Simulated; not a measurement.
Crystal: MnCuO2 (Crednerite).

```
Cu Mn O
1.0
     2.76500   -1.44200    0.00000
     2.76500    1.44200    0.00000
    -1.48671    0.00000    5.70755
Cu Mn O
1 1 2
Direct
  0.50000 0.50000 0.50000
  0.00000 0.00000 0.00000
  0.58400 0.58400 0.85700
  0.41600 0.41600 0.14300
```

Base run:

| Quantity | Value |
| --- | --- |
| Program | unnamed code |
| Functional | PBEsol |
| Potentials or basis | built-in PAW |
| Cutoff | 420 eV (not typed: the program's choice for these potentials) |
| k mesh | 10 × 10 × 5 |
| Occupations | fermi-dirac, width 0.05 eV |
| Spin | no spin polarisation |

Its results: band gap on the k mesh none (metal or under the smearing width); pressure -0.1 GPa; largest force 4.349 eV/Å.

Task: The run is repeated on the same cell with these changes: spin from no spin polarisation to collinear spin, ferromagnetic start. What comes out?

Result: Band gap on the k mesh none (metal or under the smearing width); pressure 14.0 GPa; net moment 3.77 μB per cell; site moments Cu +0.03; Mn +2.82; O +0.08 μB; largest force 5.966 eV/Å.

Caveats: the cell's inner coordinates are idealised or old, which leaves forces on the atoms; semilocal functionals often make such compounds metallic where correlation or magnetic order opens a gap, which also shifts bond lengths; the PAW data sets come from PBE, with cores solved anew for the run's functional, which leaves a small shift of forces and pressure.

Of two timed runs behind this (PBEsol single point; inputs of 4 atoms), the shorter needed 6 s of wall time and the longer 13 s, on 2 threads of Arm Neoverse V2. Launch command: `dft run input.yaml --threads 2 --pin off --max-ram 5632MiB --backend cpu --events-out ev --progress --plain --runs-dir out`. The hosts were shared, and the program was a development build.
